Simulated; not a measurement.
CaC₂ (Immm) from a database structure was relaxed with 5 functionals in a PAW code, cell and atoms free, the symmetry of the start kept (meshes: PBE 8×8×8, r2SCAN 8×8×8, PBEsol 8×8×8, LDA 8×8×8, HSE06 6×6×6). No spin polarisation and no zero-point or thermal motion.

The LDA result:
```xyz
3
Lattice="-1.8402 2.3982 2.5897 1.8402 -2.3982 2.5897 1.8402 2.3982 -2.5897" Properties=species:S:1:pos:R:3 pbc="T T T"
Ca    0.0000    0.0000    0.0000
C     1.8402    1.7740    0.0000
C     0.0000    0.6242    2.5897
```

The symmetry is Immm (No. 71, orthorhombic); conventional cell a = 3.680 Å, b = 4.796 Å, c = 5.179 Å, 15.24 Å³ an atom. Ca has 8 C at 2.56–2.66 Å; C has 1 C at 1.25 Å and 4 Ca at 2.56–2.66 Å.

**Question.** How does the cell change with PBEsol?

**Answer.** a = 3.733 Å, b = 4.844 Å, c = 5.261 Å; the volume differs by +4.1 % from LDA's. Around Ca lie 8 C at 2.59–2.70 Å; around C lie 1 C at 1.26 Å and 4 Ca at 2.59–2.70 Å.

**Question.** How does the cell change with r2SCAN?

**Answer.** a = 3.779 Å, b = 4.871 Å, c = 5.330 Å; the volume differs by +7.3 % from LDA's. Around Ca lie 8 C at 2.62–2.74 Å; around C lie 1 C at 1.25 Å and 4 Ca at 2.62–2.74 Å.

**Question.** Held at the r2SCAN cell, what mean stress do LDA and PBE find, and does its sign point to their own minimum?

**Answer.** Yes. LDA -3.87 GPa, and its relaxed volume is -6.8 % from r2SCAN's; PBE +1.35 GPa, and its relaxed volume is +1.0 % from r2SCAN's. Compression counts positive, so a positive stress asks for a larger cell.

Wall-clock times with 3 atoms in the input: LDA single point, 2 s; PBE band structure, 2.3 s; PBE relaxation, 6.2 s; PBEsol relaxation, 11 s; LDA relaxation, 14 s; r2SCAN relaxation, 14 s; HSE06 relaxation, 89 s. They ran on 2 threads of Arm Neoverse V2. Launch command: `dft run input.yaml --threads 2 --pin off --max-ram 2211MiB --backend cpu --events-out ev --progress --plain --runs-dir out`. This isn't a like-for-like benchmark. The hosts were shared, and the program was a development build.
